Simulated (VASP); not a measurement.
The system is ScAl.

```
Sc Al
1.0
     3.37035    0.00000    0.00000
     0.00000    3.37035    0.00000
     0.00000    0.00000    3.37035
Sc Al
1 1
Cartesian
  1.6852 1.6852 1.6852
  0.0000 0.0000 0.0000
```

The cell comes from a database or a generator and needn't be the stable form of this composition.

```yaml
Program: VASP 6.6.1
Task: single point
Functional: PBE
Potentials_or_basis: VASP PAW PBE potentials, release 64 (Sc_sv, Al)
Cutoff: 520 eV
k_mesh: 8 × 8 × 8
Occupations: fermi-dirac, width 0.05 eV
Spin: no spin polarisation
```

On this cell: pressure 0.7 GPa; largest force zero by symmetry; band gap on the k mesh none (metal or under the smearing width).

The same run follows on a disturbed copy (atoms moved at random, drawn with an rms of 0.05 Å):

```
Sc Al
1.0
     3.37035    0.00000    0.00000
     0.00000    3.37035    0.00000
     0.00000    0.00000    3.37035
Sc Al
1 1
Direct
  0.51060 0.50626 0.49755
  0.02527 0.99959 0.98962
```

Task: What does the disturbed cell give?

Result: The energy (extrapolated to zero smearing) moves by +4.6 meV/atom; pressure 0.8 GPa; largest force 0.302 eV/Å; band gap on the k mesh none (metal or under the smearing width).

Forces on the atoms (eV/Å):
```
Sc   0.246 -0.112 -0.133
Al  -0.246  0.112  0.133
```

Stress tensor (GPa, compression positive):
```
 0.75 -0.06 -0.07
-0.06  0.79  0.03
-0.07  0.03  0.78
```

Run times: of two timed runs behind this (PBE single point; inputs of 2 atoms), the shorter took 18 s of wall time and the longer 88 s, on one MPI rank of Intel Xeon Platinum 8488C (Sapphire Rapids). Launch command: `mpirun -np 1 vasp_std > vasp.out`. The hosts were shared, so the times are rough.
